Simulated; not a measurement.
## GeSe under changes of volume

One of the cells (22.151 Å³/atom); the others are scaled copies at fixed shape and fractional positions:

```xyz
2
Lattice="0.0000 2.8085 2.8085 2.8085 0.0000 2.8085 2.8085 2.8085 0.0000" Properties=species:S:1:pos:R:3 pbc="T T T"
Se    2.8085    2.8085    2.8085
Ge    0.0000    0.0000    0.0000
```

Measurements of this composition are mostly on another form, of space group No. 62.

* Program: an electronic-structure code
* Functional: PBE
* Potentials or basis: built-in PAW
* Cutoff: 420 eV (not typed: the program's choice for these potentials)
* k mesh: 8 × 8 × 8
* Occupations: fermi-dirac, width 0.05 eV
* Spin: no spin polarisation

| volume (Å³/atom) | energy over the lowest point (meV/atom) | pressure (GPa) | gap on the mesh (eV) |
| --- | --- | --- | --- |
| 20.822 | 32.14 | 6.0 | 0.35 |
| 21.265 | ? | ? | ? |
| 21.708 | 8.19 | 2.8 | 0.21 |
| 22.151 | 2.34 | 1.5 | 0.14 |
| 22.594 | 0.00 | 0.3 | 0.07 |
| 23.037 | 0.80 | -0.8 | 0.01 |
| 23.481 | 4.43 | -1.8 | 0.05 |

Task: What does the run at 21.265 Å³/atom give?

Result: Energy over the lowest point 17.97 meV/atom; pressure 4.3 GPa; gap on the mesh 0.28 eV.

Worked out: A Birch-Murnaghan fit of order 3 (a polynomial in V^(-2/3)) to the other rows has its minimum at 22.70 Å³/atom with B0 = V·E''(V) = 57 GPa and B' = 4.7. It gives 17.97 meV/atom at 21.265 Å³/atom, against the run's 17.97, and -dE/dV = 4.3 GPa, against 4.3.

Energies are extrapolated to zero smearing.

A mesh can miss the band edges. Spin-orbit coupling on Ge, Se is left out.

Run times: 7 timed runs behind this (PBE single point; inputs of 2 atoms) took 1.1 to 1.4 s of wall time each (median 1.2 s), on one thread of Intel Xeon at 2.3 GHz. Launch command: `dft run input.yaml --threads 1 --pin off --max-ram 3584MiB --backend cpu --events-out ev --progress --plain --runs-dir out`. The hosts were shared with other jobs. The program was a development build.
